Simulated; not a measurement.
# ZnO: opening a crack plane

ZnO, P6_3mc, a = 3.279 Å, c = 5.293 Å. The program: PBE, PAW, 420 eV, Γ-centred 9×9×3 mesh on 8 atoms, Gaussian smearing 0.05 eV; no spin polarisation. One cut on (001) per cell of 8 atoms is opened rigidly by x, between planes of Zn and O that stand 2.01 Å apart; y is the energy per area (9.314 Å², 1 eV/Å² = 16.02 J/m²).

| x (Å) | y (J/m²) |
| --- | --- |
| 0.00 | 0.000 |
| 0.25 | 0.307 |
| 0.50 | ? |
| 0.75 | 1.437 |
| 1.00 | 1.922 |
| 1.50 | 2.577 |
| 2.00 | 2.931 |
| 3.00 | 3.243 |
| 4.50 | 3.397 |
| 6.00 | 3.464 |

Fit the universal binding curve y = W[1 − (1 + x/l) e^(−x/l)] to the other rows, give the peak stress, and predict the missing value.

Least squares gives W = 3.38 J/m² and l = 0.533 Å. The stress dy/dx peaks at x = l with W/(e l) = 23.3 GPa, for rigid faces. At x = 0.50: x/l = 0.938, y = 0.816 J/m². The run gave 0.872 J/m², so the fit is 0.056 J/m² too low, within twice the rms miss on the fitted rows (0.052 J/m²). Note that the gap is closed there and open in the run one row up.

Cost: 12 runs of about 3.8 core-minutes in all, on Arm Neoverse V2 (shared hosts).